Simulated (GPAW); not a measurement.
# GaAs (P6_3mc) in GPAW: further runs

The runs below take GaAs through equation of state, band structure, with LDA, mBEEF, PW91.

All numbers are computed with GPAW 26.7.0; they aren't measurements. Logs are shortened: lines on timing, memory, paths and dates and some standing lists are left out, and cuts for length are marked. The log counts tension as positive stress, the text compression.

**1. The crystal as given**

The structure is hexagonal, space group P6_3mc (No. 186). The conventional cell has a = 3.994 Å, b = 3.994 Å, c = 6.586 Å, α = 90.00°, β = 90.00°, γ = 120.00°. As (site symmetry 3m) is surrounded by 4 Ga at 2.45 to 2.46 Å. Ga (site symmetry 3m) is surrounded by 4 As at 2.45 to 2.46 Å.

Measurements of this composition are mostly on another form, of space group No. 216.

**2. Equation of state, LDA**

Contents of run.py:

```python
from ase.eos import EquationOfState
from ase.io import Trajectory, read
from ase.units import GPa
from gpaw import GPAW, PW, setup_paths

setup_paths.insert(0, '.')

atoms = read('GaAs.cif')

traj = Trajectory('eos.traj', 'w')
volumes, energies = [], []
for x in [0.94, 0.96, 0.98, 1.0, 1.02, 1.04, 1.06]:
    a = atoms.copy()
    a.set_cell(atoms.cell * x**(1 / 3), scale_atoms=True)
    calc = GPAW(mode=PW(600),
                xc='LDA',
                kpts={'size': (6, 6, 3), 'gamma': True},
                occupations={'name': 'fermi-dirac', 'width': 0.05},
                setups={'As': 'jth', 'Ga': 'jth'},
                nbands=-10,
                convergence={'density': 1e-05, 'energy': 1e-05},
                maxiter=150,
                txt=f'eos-{x:.2f}.txt')
    a.calc = calc
    energies.append(a.get_potential_energy(force_consistent=True))
    volumes.append(a.get_volume())
    p = -a.get_stress()[:3].mean() / GPa
    calc.write(f'eos-{x:.2f}.gpw')
    traj.write(a)
    print(f'{x:.2f} {volumes[-1]:10.4f} A^3 {energies[-1]:14.6f} eV {p:9.3f} GPa', flush=True)

v0, e0, B = EquationOfState(volumes, energies, eos='birchmurnaghan').fit()
print(f'V0 = {v0:.4f} A^3, E0 = {e0:.6f} eV, B0 = {B / GPa:.2f} GPa')
```

Contents of GaAs.cif:

```cif
data_GaAs
_cell_length_a 3.99359044
_cell_length_b 3.99359044
_cell_length_c 6.58610919
_cell_angle_alpha 90.00000000
_cell_angle_beta 90.00000000
_cell_angle_gamma 120.00000000
_space_group_name_H-M_alt 'P1'
_space_group_name_Hall 'P 1'
_space_group_IT_number 1
loop_
_space_group_symop_operation_xyz
'x,y,z'
loop_
_atom_site_label
_atom_site_type_symbol
_atom_site_symmetry_multiplicity
_atom_site_Wyckoff_symbol
_atom_site_fract_x
_atom_site_fract_y
_atom_site_fract_z
_atom_site_occupancy
As1 As 1 a 0.6666666667 0.3333333333 0.8740159000 1
As2 As 1 a 0.3333333333 0.6666666667 0.3740159000 1
Ga1 Ga 1 a 0.6666666667 0.3333333333 0.4999841000 1
Ga2 Ga 1 a 0.3333333333 0.6666666667 0.9999841000 1
```

Potentials or basis: JTH PAW 2.0, LDA, pw.

Launch:

```sh
> OMP_NUM_THREADS=1 python run.py
```

Standard output:

```text
__  _  _
 | _ |_)|_||  |
 |__||  | ||/\| - 26.7.0

Input parameters:
  mode=PW(ecut=600.0),
  convergence={'density': 1e-05, 'energy': 1e-05},
  kpts=MonkhorstPack(size=(6, 6, 3), gamma=True),
  maxiter=150,
  nbands=-10,
  occupations=Occupations(name='fermi-dirac', width=0.05),
  setups={'As': 'jth', 'Ga': 'jth'},
  xc=XC(name='LDA')

Diagonalizing LCAO Hamiltonian
Converting LCAO to pw mode

        Ga
            As

            Ga
        As

Atoms  # Å, Bohr magnetons
|   | symbol |         x |        y |        z |    initial magnetic moments |
|---|--------|-----------|----------|----------|-----------------------------|
| 0 |     As |  1.956033 | 1.129316 | 5.638854 | ( 0.0000,  0.0000,  0.0000) |
| 1 |     As | -0.000000 | 2.258632 | 2.413024 | ( 0.0000,  0.0000,  0.0000) |
| 2 |     Ga |  1.956033 | 1.129316 | 3.225728 | ( 0.0000,  0.0000,  0.0000) |
| 3 |     Ga | -0.000000 | 2.258632 | 6.451558 | ( 0.0000,  0.0000,  0.0000) |

Unit cell  # Å
| periodic |         x |        y |        z |  lengths |     angles |
|----------|-----------|----------|----------|----------|------------|
|      yes |  3.912066 | 0.000000 | 0.000000 | 3.912066 |  90.000000 |
|      yes | -1.956033 | 3.387948 | 0.000000 | 3.912066 |  90.000000 |
|      yes |  0.000000 | 0.000000 | 6.451661 | 6.451661 | 120.000000 |

Number of symmetries: 6
Symmetry operations  # r_c * U_cc + t_c -> r_c
|   | kind |            matrix            |
|---|------|------------------------------|
| 0 |  σ   |  1, 1, 0,  0,-1, 0,  0, 0, 1 |
| 1 |  E   |  1, 0, 0,  0, 1, 0,  0, 0, 1 |
| 2 |  C3  |  0, 1, 0, -1,-1, 0,  0, 0, 1 |
| 3 |  σ   |  0,-1, 0, -1, 0, 0,  0, 0, 1 |
| 4 |  σ   | -1, 0, 0,  1, 1, 0,  0, 0, 1 |
| 5 |  C3  | -1,-1, 0,  1, 0, 0,  0, 0, 1 |

BZ-sampling:
  Number of BZ points: 108
  Number of IBZ points: 17

  Monkhorst-Pack size: [6, 6, 3]
  Monkhorst-Pack shift: [0.08333333333333333, 0.08333333333333333, 0.0]

K-points  # in reciprocal-cell coordinates
|     |                                coordinates |     weight |
|-----|--------------------------------------------|------------|
|   0 | (  0.00000000,   0.00000000,   0.00000000) | 0.00925926 |
|   1 | (  0.00000000,   0.00000000,   0.33333333) | 0.01851852 |
|   2 | (  0.16666667,   0.00000000,  -0.33333333) | 0.05555556 |
|   3 | (  0.16666667,   0.00000000,   0.00000000) | 0.05555556 |
|   4 | (  0.16666667,   0.00000000,   0.33333333) | 0.05555556 |
|   5 | (  0.33333333,  -0.16666667,   0.00000000) | 0.05555556 |
|   6 | (  0.33333333,  -0.16666667,   0.33333333) | 0.11111111 |
|   7 | (  0.33333333,   0.00000000,  -0.33333333) | 0.05555556 |
|   8 | (  0.33333333,   0.00000000,   0.00000000) | 0.05555556 |
|   9 | (  0.33333333,   0.00000000,   0.33333333) | 0.05555556 |
| ... |                                            |            |
|  16 | (  0.50000000,   0.50000000,   0.33333333) | 0.05555556 |

Plane wave coefficients: 2868
Cutoff: 600.0 eV

Spin-components: 1 (collinear spins)
Bands:           38
Projectors:      24
Spin-degeneracy: 2
Datatype:        complex128

Parallelization:
  kpt:    1
  domain: 1
  band:   1

Density:
  Valence electrons: 56.0
  Components: 1
  Grid points: [24 24 40]
  Charge: 0.0  # |e|

Potential:
  Grid points: [24 24 40]

species:
  As:
    name:    Arsenic
    Z:       33.0
    valence: 15
    core:    18
    charge:  0.0  # [|e|]
    compensation charges:
      type: bessel
      rc: 0.90  # [Å]
      lmax: 2
    cutoffs:
      filter: 1.11  # [Å]
      core: 1.88  # [Å]
    projectors
    | kind |    occ | energy [eV] | rcut [Å] |
    |------|--------|-------------|----------|
    |   4s |  2.000 |     -14.700 |    1.113 |
    |    s |        |      27.211 |    1.113 |
    |   4p |  3.000 |      -5.342 |    1.113 |
    |    p |        |      27.211 |    1.113 |
    |   3d | 10.000 |     -40.897 |    1.113 |
    |    d |        |       0.000 |    1.113 |

    Using partial waves for As as LCAO basis

  Ga:
    name:    Gallium
    Z:       31.0
    valence: 13
    core:    18
    charge:  0.0  # [|e|]
    compensation charges:
      type: bessel
      rc: 0.96  # [Å]
      lmax: 2
    cutoffs:
      filter: 1.11  # [Å]
      core: 2.14  # [Å]
    projectors
    | kind |    occ | energy [eV] | rcut [Å] |
    |------|--------|-------------|----------|
    |   4s |  2.000 |      -9.170 |    1.113 |
    |    s |        |      40.817 |    1.113 |
    |   4p |  1.000 |      -2.733 |    1.113 |
    |    p |        |      27.211 |    1.113 |
    |   3d | 10.000 |     -19.407 |    1.006 |
    |    d |        |       0.000 |    1.006 |

    Using partial waves for Ga as LCAO basis

Reference energy: -228514.442582  # eV

eigensolver:
  PPCG
  Converge bands: occupied
  niter=2

density mixing:
  MSR1-Mixer
  Pratt-step length: 0.05
  Maximum mixing coefficient: 0.75
  Old densities: 10
  SVD Regularization: 0.005
  Good broyden scale: 1.0
  Trust region scale: 1.0
  Backstep threshold: 4.0
  History deletion threshold: 6.0
  Fourier metric: weight=20.0, sigma=0.015

occupation numbers:
  Fermi-Dirac:
    width: 0.0500  # eV

poisson solver:
  ecut: 4800.0  # eV

xc functional:
  name: None

convergence criteria:
- Maximum integral of absolute [dens]ity change: 1e-05 electrons / valence electron
- Maximum [total energy] change in last 3 cyles: 1e-05 eV / valence electron
- Maximum integral of absolute [eigenst]ate change: 4e-08 eV^2 / valence electron
maximum number of iterations: 150

SCF iterations
|iter     | |      energy | eigst |  dens |
|---------|-|-------------|-------|-------|
|iter:   1| |  -19.410100 | -0.44 |       |
|iter:   2| |  -19.359959 | -2.84 | -1.41 |
|iter:   3| |  -19.033972 | -2.30 | -1.44 |
|iter:   4| |  -19.028349 | -3.69 | -2.22 |
|iter:   5| |  -19.028345 | -4.51 | -2.64 |
|iter:   6| |  -19.028330c| -5.24 | -3.29 |
|iter:   7| |  -19.028313c| -6.07 | -3.67 |
|iter:   8| |  -19.028315c| -7.12 | -4.24 |
|iter:   9| |  -19.028315c| -8.10c| -4.81 |
|iter:  10| |  -19.028315c| -8.24c| -5.39c|

Converged in 10 steps
Energy contributions relative to reference atoms: (reference = -228514.442582)

Energy contributions:
  Kinetic:          23.950688
  Coulomb:         -19.155918
  Zero:             -0.050904
  External:          0.000000
  Xc:              -23.772168
  Entropy:          -0.000028
  Spinorbit:         0.000000
  ----------------------------
  Free energy:     -19.028329
  Extrapolated:    -19.028315

dipole moment: (0.000011, 0.000021, 19.814962)  # |e|*Ang

Fermi level: 5.499
Eigenvalues  # (at kpt = [0.000, 0.000, 0.000])
| band index |      eig [eV] | occ [0-2] |
|------------|---------------|-----------|
|          0 |       -30.274 |     2.000 |
|        ... |               |           |
|         20 |        -8.161 |     2.000 |
|         21 |        -6.241 |     2.000 |
|         22 |        -1.971 |     2.000 |
|         23 |         3.791 |     2.000 |
|         24 |         3.791 |     2.000 |
|         25 |         4.947 |     2.000 |
[... 8 lines left out ...]
|         34 |        10.600 |     0.000 |
|         35 |        12.308 |     0.000 |
|        ... |               |           |
|         37 |        14.129 |     0.000 |

Gap: 0.697 eV
Transition (v -> c):
  (s=0, k=0, n=27, [0.00, 0.00, 0.00]) -> (s=0, k=0, n=28, [0.00, 0.00, 0.00])
No difference between direct/indirect transitions

Stress tensor  # eV/Ang^3
|         x |         y |         z |
|-----------|-----------|-----------|
| -0.013263 |  0.000000 |  0.000000 |
|  0.000000 | -0.013263 | -0.000000 |
|  0.000000 | -0.000000 | -0.012397 |

# Writing to eos-0.94.gpw (mode='')
```

It took 4.7 min on 1 thread of Arm Neoverse V1, shared host; peak memory 0.39 GiB.

Results:

* Equilibrium volume: 21.95 Å³/atom
* Bulk modulus at fixed shape and positions: 74 GPa
* Pressure derivative of the bulk modulus: 5.6

Energy against volume, from the lowest point:
```csv
volume (Å³/atom),energy (meV/atom)
21.377,3.54
21.832,0.00
22.287,0.97
22.742,5.94
23.197,14.35
23.652,25.74
24.106,39.78
```

Caveat: the program truncates these outside data sets; the cell was scaled at fixed shape and fractional positions, which overstates the stiffness of a crystal with free parameters, most of all of layers and chains.

[end of part 1 of 3]
